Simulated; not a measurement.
Perturbing GePd

Base: a structure deposited in the COD whose atoms were relaxed with PBE, the cell held.

```yaml
crystal:
  lattice:
    - [5.78200, 0.00000, 0.00000]
    - [0.00000, 3.48100, 0.00000]
    - [0.00000, 0.00000, 6.25900]
  atoms:
    - { symbol: Ge, position: [0.81708, 0.75000, 0.57542] }
    - { symbol: Ge, position: [0.18292, 0.25000, 0.42458] }
    - { symbol: Ge, position: [0.68292, 0.25000, 0.07542] }
    - { symbol: Ge, position: [0.31708, 0.75000, 0.92458] }
    - { symbol: Pd, position: [0.99349, 0.75000, 0.18856] }
    - { symbol: Pd, position: [0.00651, 0.25000, 0.81144] }
    - { symbol: Pd, position: [0.50651, 0.25000, 0.68856] }
    - { symbol: Pd, position: [0.49349, 0.75000, 0.31144] }
```

Atoms are numbered from 1 in the order listed; like atoms form one site, named after its first atom.

Method: Kohn–Sham DFT, PBE, plane waves and PAW, scalar-relativistic, 420 eV cutoff, Γ-centred 8×13×8 k-points, Fermi–Dirac smearing 0.05 eV.

Question: Variant: z compressed by 3 %, ions relaxed. What happens to the gradients (10²¹ V/m²)?

Answer: 

```json
{"site": "Ge", "atoms": "1, 2, 3, 4", "V_zz base": "-6.10", "η base": "0.17", "V_zz variant": "-5.72", "η variant": "0.26"}
{"site": "Pd", "atoms": "5, 6, 7, 8", "V_zz base": "1.91", "η base": "0.84", "V_zz variant": "-2.69", "η variant": "0.36"}
```

The largest change of V_zz along a kept axis is on Ge, from -6.10 to -5.72. The whole tensor moves most on Pd, by 1.01 along its most changed direction. In per cent, |V_zz| changes by -6 on Ge (all sites that start above 2). On Pd the largest principal value lies along another axis in the second run, so the two V_zz can't be compared directly.

With no gap above 0.1 eV, as in a metal, the gradients can converge slowly in k. Without spin–orbit coupling (the program notes it for Pd) the gradients can shift by some per cent, and by up to a factor of two, as the program warns. With these PAW files V_zz is typically within 2 to 3 % of all-electron values, but misses above 10 % occur on Pd.
For the base: At this cell the PBE pressure is 7 GPa, so with PBE the cell would grow if it were relaxed.
For the variant: At this changed cell the PBE pressure is 13 GPa.

Timing: of two timed runs behind this (inputs of 8 atoms), the shorter needed 3.1 min of wall time and the longer 5 min, on one thread of Intel Xeon Platinum 8488C (Sapphire Rapids). Launch command: `dft run input.yaml --threads 1 --pin off --max-ram 3072MiB --backend cpu --events-out ev --progress --plain --runs-dir out`. The hosts were shared with other jobs. The program was a development build.
